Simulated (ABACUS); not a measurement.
Write the native input for ABACUS 3.10.1 that does the following.

```
Task                                          : single point
Functional                                    : PBE
Potentials or basis                           : PseudoDojo NC SR 0.4.1 PBE standard
Cutoff                                        : 1320 eV
Density cutoff                                : 5279 eV
Basis                                         : plane waves
k mesh                                        : 7 × 7 × 7
Occupations                                   : fermi-dirac, width 0.05 eV
Spin                                          : collinear spin, ferromagnetic start
Starting moments                              : [0.0, 2.0, 2.0, 2.0, 0.0] μB
Radial cutoff of the potentials (pseudo_rcut) : 10 bohr
SCF threshold on the density                  : 1e-08
Max SCF steps                                 : 100
Eigensolver                                   : dav
Mixing                                        : broyden
Mixing share                                  : 0.4
Symmetry key                                  : 1
```

Crystal: InCo3N.

```
CELL_PARAMETERS angstrom
3.82710 0.00000 0.00000
0.00000 3.82710 0.00000
0.00000 0.00000 3.82710
ATOMIC_POSITIONS crystal
In 0.99711 0.00322 0.98773
Co 0.00067 0.49975 0.49315
Co 0.50662 0.99060 0.51145
Co 0.48579 0.49292 0.99150
N 0.49275 0.50934 0.50497
```

The cell comes from a database or a generator and needn't be the stable form of this composition.

The cell isn't the ideal one: atoms moved at random, drawn with an rms of 0.05 Å.

These files were run (other wordings do the same):

INPUT

```
INPUT_PARAMETERS
suffix              InCo3N
calculation         scf
basis_type          pw
pseudo_dir          ./
symmetry            1
dft_functional      pbe
ecutwfc             97
pseudo_rcut         10
nspin               2
nbands              45
ks_solver           dav
smearing_method     fd
smearing_sigma      0.00367493
scf_thr             1e-08
scf_nmax            100
mixing_type         broyden
mixing_beta         0.4
cal_force           1
cal_stress          1
kpar                4
```

STRU

```
ATOMIC_SPECIES
In 114.8180 In.upf
Co 58.9332 Co.upf
N 14.0070 N.upf

LATTICE_CONSTANT
1.8897261246

LATTICE_VECTORS
3.8271013967 0.0000000000 0.0000000000
0.0000000000 3.8271013967 0.0000000000
0.0000000000 0.0000000000 3.8271013967

ATOMIC_POSITIONS
Direct

In
0.0
1
-0.0028920000 0.0032170000 -0.0122670000 1 1 1 mag 0

Co
0.0
3
0.0006660000 0.4997470000 0.4931460000 1 1 1 mag 2
0.5066160000 -0.0094000000 0.5114550000 1 1 1 mag 2
0.4857900000 0.4929220000 -0.0085010000 1 1 1 mag 2

N
0.0
1
0.4927520000 0.5093370000 0.5049750000 1 1 1 mag 0
```

KPT

```
K_POINTS
0
Gamma
7 7 7 0 0 0
```

Potentials or basis: PseudoDojo NC SR 0.4.1 PBE standard, plane waves.

Launch:

```bash
$ OMP_NUM_THREADS=1 mpirun -np 4 abacus > log
```

It gave:

```
Pressure               : 4.7 GPa
Largest force          : 1.019 eV/Å
Band gap on the k mesh : none (metal or under the smearing width)
Net moment             : 2.82 μB per cell
Absolute moment        : 3.16 μB per cell
```

It took 7.7 min on 4 MPI ranks on AMD EPYC 7R13 Processor (Zen 3), with other jobs on the host, peak memory 2.2 GiB a rank.
